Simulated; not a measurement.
The system is NiSe (Sederholmite).

```
Se Ni
1.0
     3.66130    0.00000    0.00000
    -1.83065    3.17078    0.00000
     0.00000    0.00000    5.35620
Se Ni
2 2
Direct
  0.66667 0.33333 0.75000
  0.33333 0.66667 0.25000
  0.00000 0.00000 0.50000
  0.00000 0.00000 0.00000
```

| Property | Result |
| --- | --- |
| Program | unnamed code |
| Task | relaxation of cell and atoms |
| Functional | PBE |
| Dispersion | D3(BJ) |
| Potentials or basis | built-in PAW |
| Cutoff | 420 eV (not typed: the program's choice for these potentials) |
| k mesh | 8 × 8 × 5 |
| Occupations | fermi-dirac, width 0.05 eV |
| Spin | collinear spin, ferromagnetic start |
| Starting moments | [0.0, 0.0, 1.0, 1.0] μB |

At the start: volume 15.55 Å³/atom.

**Question.** How do energy, volume and symmetry change on relaxing?

**Answer.** It ends after 5 steps and the volume is 14.98 Å³/atom (-3.6 %); space group P6_3/mmc (No. 194, to 0.05 Å); moment 0.00 μB per cell.

The path:
| step | energy change (eV) | largest force (eV/Å) | volume (Å³) |
| --- | --- | --- | --- |
| 1 | 0.0000 | 0.0000 | 62.18 |
| 2 | -0.0364 | 0.0000 | 60.44 |
| 3 | -0.0401 | 0.0000 | 59.86 |
| 4 | -0.0401 | 0.0000 | 59.92 |
| 5 | -0.0395 | 0.0000 | 59.92 |

Final structure:
```xyz
4
Lattice="3.6518 0.0000 0.0000 -1.8259 3.1626 0.0000 0.0000 0.0000 5.1887" Properties=species:S:1:pos:R:3 pbc="T T T"
Se    1.8259    1.0542    3.8915
Se    0.0000    2.1084    1.2972
Ni    0.0000    0.0000    2.5943
Ni    0.0000    0.0000    0.0000
```

Caveat: the plane-wave basis is chosen anew once the cell has moved, so the energies of steps on either side of that aren't comparable; the starting moments weren't kept.

Time and hardware: the PBE+D3(BJ) cell relaxation behind this (4 atoms in its input) took 29 s (wall time) on 2 threads of Intel Xeon Platinum 8175M (Skylake/Cascade Lake), with a peak memory of 0.51 GiB. Command: `dft run input.yaml --threads 2 --pin off --max-ram 5632MiB --backend cpu --events-out ev --progress --plain --runs-dir out`. The host was shared, and the program was a development build.
